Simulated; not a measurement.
MoPt: the effect of functional

Crystal: MoPt.

```
Pt Mo
1.0
     2.76388    0.00000    0.00000
    -1.38194    2.39359    0.00000
     0.00000    0.00000    4.43467
Pt Mo
1 1
Direct
  0.33333 0.66667 0.50000
  0.66667 0.33333 0.00000
```

The cell comes from a database or a generator and needn't be the stable form of this composition.

The cell isn't the ideal one: volume scaled by 0.94.

Alike in all runs:

- Program: an electronic-structure code
- Task: single point
- Potentials or basis: all-electron LAPW, scalar-relativistic
- Cutoff: 272 eV (chosen from the basis error)
- Basis error allowed: 0.001 eV/atom
- k mesh: 11 × 11 × 6
- Occupations: fermi-dirac, width 0.05 eV
- Spin: no spin polarisation

Q: One run gave: pressure 1.3 GPa. Which functional did it use?
A. PBEsol
B. LDA
C. r2SCAN

A: B.

```tsv
functional	pressure (GPa)
LDA	1.3
PBEsol	6.6
r2SCAN	11.8
```

Runs at the PBE level aren't shown here.

Wall-clock times with 2 atoms in the input: LDA single point, 92 s; PBEsol single point, 93 s; r2SCAN single point, 1.9 min. They ran on one thread of Arm Neoverse N1. This isn't a like-for-like benchmark. The hosts were shared, and the program was a development build.
